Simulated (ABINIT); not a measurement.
The system is LiO.

```xyz
2
Lattice="2.6716 0.0000 0.0000 0.0000 2.6716 0.0000 0.0000 0.0000 2.1319" Properties=species:S:1:pos:R:3 pbc="T T T"
O     1.3358    1.3358    1.0659
Li    0.0000    0.0000    0.0000
```

The cell comes from a database or a generator and needn't be the stable form of this composition.

| Quantity | Value |
| --- | --- |
| Program | ABINIT 10.8.3 (patched build) |
| Task | relaxation of cell and atoms |
| Functional | PBE |
| Dispersion | D3 |
| Potentials or basis | JTH PAW PBE v2.0 |
| Cutoff | 626 eV |
| k mesh | 10 × 10 × 12 |
| Occupations | fermi-dirac, width 0.05 eV |
| Spin | no spin polarisation |

At the start: pressure -4.8 GPa; volume 7.61 Å³/atom.

Task: Where does the relaxation end?

Result: Over 10 steps the energy falls by 15.0 meV/atom and the volume is 7.16 Å³/atom (-5.9 %); space group P4/mmm (No. 123, to 0.05 Å).

The path:
| step | energy change (eV) | largest force (eV/Å) | pressure (GPa) | volume (Å³) |
| --- | --- | --- | --- | --- |
| 1 | 0.0000 | 0.0000 | -4.83 | 15.22 |
| 2 | -0.0085 | 0.0000 | -3.72 | 14.99 |
| 3 | -0.0185 | 0.0000 | 3.38 | 13.93 |
| 4 | -0.0179 | 0.0000 | -2.42 | 14.74 |
| 5 | -0.0249 | 0.0000 | -1.56 | 14.56 |
| 6 | -0.0289 | 0.0000 | -1.08 | 14.47 |
| 7 | -0.0296 | 0.0000 | -0.03 | 14.33 |
| 8 | -0.0300 | 0.0000 | -0.18 | 14.34 |
| 9 | -0.0300 | 0.0000 | -0.06 | 14.33 |
| 10 | -0.0300 | 0.0000 | 0.00 | 14.32 |

Final structure:
```xyz
2
Lattice="2.6641 0.0000 0.0000 0.0000 2.6641 0.0000 0.0000 0.0000 2.0177" Properties=species:S:1:pos:R:3 pbc="T T T"
O     1.3320    1.3320    1.0089
Li    0.0000    0.0000    0.0000
```

Caveat: an odd number of electrons without spin polarisation forces a metal; a magnetic or distorted state may lie lower; pairwise dispersion overbinds metals, which lowers pressure and volume.

Time and hardware: a run of the PBE+D3 cell relaxation behind this (2 atoms in its input) took 2.6 min of wall time on one thread of Arm Neoverse V1. The command was `abinit run.abi > log 2>&1`. The host was shared with other jobs.
